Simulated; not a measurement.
NiTe2 (Melonite):

```
Te Ni
1.0
     3.86100    0.00000    0.00000
    -1.93050    3.34372    0.00000
     0.00000    0.00000    5.29700
Te Ni
2 1
Direct
  0.66667 0.33333 0.75000
  0.33333 0.66667 0.25000
  0.00000 0.00000 0.00000
```

Base run:

- Program: an electronic-structure code
- Functional: PBEsol
- Potentials or basis: all-electron LAPW, scalar-relativistic
- Cutoff: 270 eV (chosen from the basis error)
- Basis error allowed: 0.002 eV/atom
- k mesh: 8 × 8 × 5
- Occupations: fermi-dirac, width 0.05 eV
- Spin: collinear spin, ferromagnetic start
- Starting moments: [0.0, 0.0, 1.0] μB
- Hubbard terms: Ni d U = 6 eV

Its results: band gap on the k mesh none (metal or under the smearing width); pressure -2.8 GPa; net moment 0.33 μB per cell; largest force 0.178 eV/Å.

**Question.** The run is repeated on the same cell with these changes: hubbard terms from Ni d U = 6 eV to none. What comes out?

**Answer.** Band gap on the k mesh none (metal or under the smearing width); pressure -3.1 GPa; net moment 0.00 μB per cell; largest force 0.223 eV/Å.

Caveats: the density of states is complete only up to the lowest level of the last band computed; the magnetic state may not be the lowest (some runs); U is the effective U less J, on atomic orbitals that reach past the spheres (some runs); the U is typed as a test and isn't derived for this compound (some runs); the starting moments weren't kept (some runs).

Timing: of two timed runs behind this (inputs of 3 atoms), the shorter took 16 s of wall time and the longer 34 s, on 4 threads of Arm Neoverse V2. Launch command: `dft run input.yaml --threads 4 --pin off --max-ram 12288MiB --backend cpu --events-out ev --progress --plain --runs-dir out`. The hosts were shared, so the times are rough. The program was a development build.
